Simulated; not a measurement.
A run of the program:

input.yaml

```yaml
crystal:
  lattice:
    - [3.184, 0.0, 0.0]
    - [0.0, 3.184, 0.0]
    - [0.0, 0.0, 3.184]
  atoms:
    - { symbol: Ru, position: [0.5, 0.5, 0.5] }
    - { symbol: Nb, position: [0.0, 0.0, 0.0] }
hamiltonian:
  xc: pbesol
  pseudopotentials: { kind: paw }
kpoints:
  mp_grid: { grid: [8, 8, 8] }
scf:
  occupations: { method: fermi_dirac, width: 0.05 }
output:
  forces: true
  stress: true
  eigenvalues: true
relax:
  f_tol: 0.01
  max_steps: 40
  cell: { stress_tol: 0.05, p_target: 5.0 }
```

Potentials or basis: built-in PAW.

Run with:

```bash
$ dft run input.yaml --threads 2 --pin off --max-ram 5632MiB --backend cpu --events-out ev --progress --plain --runs-dir out
```

Hardware: 2 threads of AMD EPYC 7R13 Processor (Zen 3), on a shared host.

Q: Estimate the wall time of this run.

A: Wall time 3.4 s on 2 threads of AMD EPYC 7R13 Processor (Zen 3), on a shared host, peak memory 0.38 GiB. Counts: scf iterations 32, plane waves 619, k points 35, bands 19, ion steps 5.
